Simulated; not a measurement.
The system is HBr.

```
CELL_PARAMETERS angstrom
0.00000 2.82000 3.03150
2.77750 0.00000 3.03150
2.77750 2.82000 0.00000
ATOMIC_POSITIONS crystal
Br 0.50000 0.50000 0.50000
H 0.00000 0.00000 0.00000
```

- Program: an electronic-structure code
- Task: single point
- Functional: PBE
- Potentials or basis: all-electron LAPW, scalar-relativistic
- Cutoff: 124 eV (chosen from the basis error)
- Basis error allowed: 0.001 eV/atom
- k mesh: 8 × 8 × 8
- Occupations: fermi-dirac, width 0.05 eV
- Spin: no spin polarisation

On this cell: pressure -7.0 GPa; largest force under 0.003 eV/Å; band gap on the k mesh none (metal or under the smearing width).

The same run follows on a disturbed copy (atoms moved at random, drawn with an rms of 0.05 Å):

```
Br H
1.0
     0.00000    2.82000    3.03150
     2.77750    0.00000    3.03150
     2.77750    2.82000    0.00000
Br H
1 1
Direct
  0.49332 0.48962 0.51641
  0.00635 0.99580 0.00252
```

**Question.** What changes?

**Answer.** The energy (extrapolated to zero smearing) moves by -2.0 meV/atom; pressure -7.0 GPa; largest force 0.139 eV/Å; band gap on the k mesh none (metal or under the smearing width).

Forces on the atoms (eV/Å):
```
Br   0.096  0.009 -0.100
H   -0.096 -0.009  0.100
```

Stress tensor (GPa, compression positive):
```
-9.25  0.00 -0.02
 0.00 -7.97  0.00
-0.02  0.00 -3.90
```

The energy falls, though the first cell shows no forces: that form is unstable against this distortion, unless noise or another electronic state is at work.

Timing: of two timed runs behind this (PBE single point; inputs of 2 atoms), the shorter needed 12 s of wall time and the longer 48 s, on one thread of Arm Neoverse N1. Launch command: `dft run input.yaml --threads 1 --pin off --max-ram 3072MiB --backend cpu --events-out ev --progress --plain --runs-dir out`. The hosts were shared, and the program was a development build.
